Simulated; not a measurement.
## SiO2 — ¹⁷O NMR of the central transition

Cell: an entry of the Crystallography Open Database (COD; perhaps a calculated or model structure), ions relaxed with PBE at fixed cell.

```cif
data_SiO2
_symmetry_space_group_name_H-M 'Ima2'
_symmetry_Int_Tables_number 46
_cell_length_a 10.2170
_cell_length_b 7.9579
_cell_length_c 4.9565
_cell_angle_alpha 90.000
_cell_angle_beta 90.000
_cell_angle_gamma 90.000
loop_
_atom_site_label
_atom_site_type_symbol
_atom_site_symmetry_multiplicity
_atom_site_Wyckoff_symbol
_atom_site_fract_x
_atom_site_fract_y
_atom_site_fract_z
Si Si 8 c 0.8972 0.3580 0.5002
O5 O 8 c 0.9194 0.1911 0.3153
O9 O 4 b 0.7500 0.4317 0.4544
O11 O 4 a 0.5000 0.0000 0.9093
```

One atom of each set is listed; the run and its k-mesh use a cell of 12 atoms with edges of 6.93, 6.93, 6.93 Å.

Method: Kohn–Sham DFT, PBE, plane waves and PAW (field gradients read without the response of the frozen cores, which leaves them typically 4 to 6 % off), scalar-relativistic, 420 eV cutoff, Γ-centred 5×5×5 k-points, Fermi–Dirac smearing 0.02 eV.

¹⁷O has I = 5/2 and Q = -25.58 mb (Pyykkö 2018); at 11.7 T its Larmor frequency is ν₀ = 67.6 MHz. Only the quadrupole interaction is simulated: positions count from each site's isotropic chemical shift, and J coupling is left out, as are shift anisotropy and dipolar coupling, which fast spinning averages.

(1) Simulate the second-order pattern (fast magic-angle spinning, Gaussian broadening 0.2 kHz) of site O11 (2 Si at 1.61 Å, angle 147°).

Results:

(1) The calculation gives C_Q = -6.07 MHz and η = 0.17, so ν_Q = 0.910 MHz and the centre of gravity lies at -48.9 ppm (-3.30 kHz).

| offset (kHz) | height |
| --- | --- |
| -8.529 | 0 |
| -8.175 | 4 |
| -7.821 | 7 |
| -7.467 | 8 |
| -7.113 | 8 |
| -6.759 | 8 |
| -6.405 | 9 |
| -6.051 | 9 |
| -5.697 | 14 |
| -5.343 | 51 |
| -4.989 | 82 |
| -4.635 | 85 |
| -4.281 | 63 |
| -3.927 | 57 |
| -3.573 | 55 |
| -3.219 | 55 |
| -2.865 | 56 |
| -2.510 | 61 |
| -2.156 | 69 |
| -1.802 | 95 |
| -1.448 | 100 |
| -1.094 | 72 |
| -0.740 | 23 |
| -0.386 | 0 |

At O11 V_zz runs parallel to the line that joins its two neighbours (within 1°).

The relaxation (4 steps) took 37 s of wall time (37 s of CPU time) and 0.58 GiB at its peak, on 1 thread of AMD EPYC 9R14 (Zen 4) (x86_64; 16 cores open to the job, memory cap 3.0 GiB, no GPU), a shared host with a load of 0.2 a core.
